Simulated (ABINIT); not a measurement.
Runs of ABINIT 10.8.3 (patched build) on TiPd. The structure is cubic, space group Pm-3m (No. 221). The conventional cell has a = 3.180 Å, b = 3.180 Å, c = 3.180 Å, α = 90.00°, β = 90.00°, γ = 90.00°. Around Pd (site symmetry m-3m) lie 8 Ti at 2.75 Å. Ti (site symmetry m-3m) is surrounded by 8 Pd at 2.75 Å. 

```tsv
task	level	potentials or basis	k mesh	cutoff (eV)	fine-grid cutoff	mesh quality	gap on the mesh (eV)	pressure (GPa)	V0 of scaled cells (Å³/atom)	B0 (GPa)
single point	PBEsol	JTH PAW PBE v2.0	3 × 3 × 3	599	1197.3 eV	coarse	none	-8.0	-	-
equation of state	WC	JTH PAW PBE v2.0	8 × 8 × 8	599	1197.3 eV	not flagged	-	-	(b)	(a)
equation of state	revPBE+D3	JTH PAW PBE v2.0	8 × 8 × 8	599	1197.3 eV	not flagged	-	-	15.58	132
band structure	BLYP	JTH PAW PBE v2.0	8 × 8 × 8	599	1197.3 eV	not flagged	none	6.1	-	-
single point	r2SCAN	JTH PAW PBE v2.0	6 × 6 × 6	707	1306.15 eV	not flagged	none	-1.0	-	-
band structure	PBE	PseudoDojo NC SR PBE v0.4.1 standard	8 × 8 × 8	1143	-	not flagged	none	(c)	-	-
equation of state	PBE	JTH PAW PBE v2.0	8 × 8 × 8	599	1197.3 eV	not flagged	-	-	16.06	150
```

Alike in all rows: no spin polarisation; cell as given; smearing fermi-dirac 0.05 eV.

Q: Estimate the missing entries.

A: (a) 166; (b) 15.47; (c) -0.5.

Caveats: some runs use coarse meshes; the PAW data sets were made with another functional, which shifts forces and pressure a little (some runs); pressures at fixed basis lie under the slope of the energies (some runs).

A k mesh can miss the band edges, and the runs leave out spin-orbit coupling on Pd.

A gap of «none» marks a metal or a gap under the smearing width.

Wall-clock times with 2 atoms in the input: PBEsol single point, 21 s; BLYP band structure, 84 s; PBE band structure, 1.9 min; r2SCAN single point, 2.4 min; revPBE+D3 equation of state, 5.6 min; PBE equation of state, 5.9 min; WC equation of state, 6.7 min. They ran on one thread of Arm Neoverse V1. Launch command: `abinit run.abi > log 2>&1`. The times give a sense of scale, and aren't a controlled comparison. The hosts were shared with other jobs, which can slow a run.
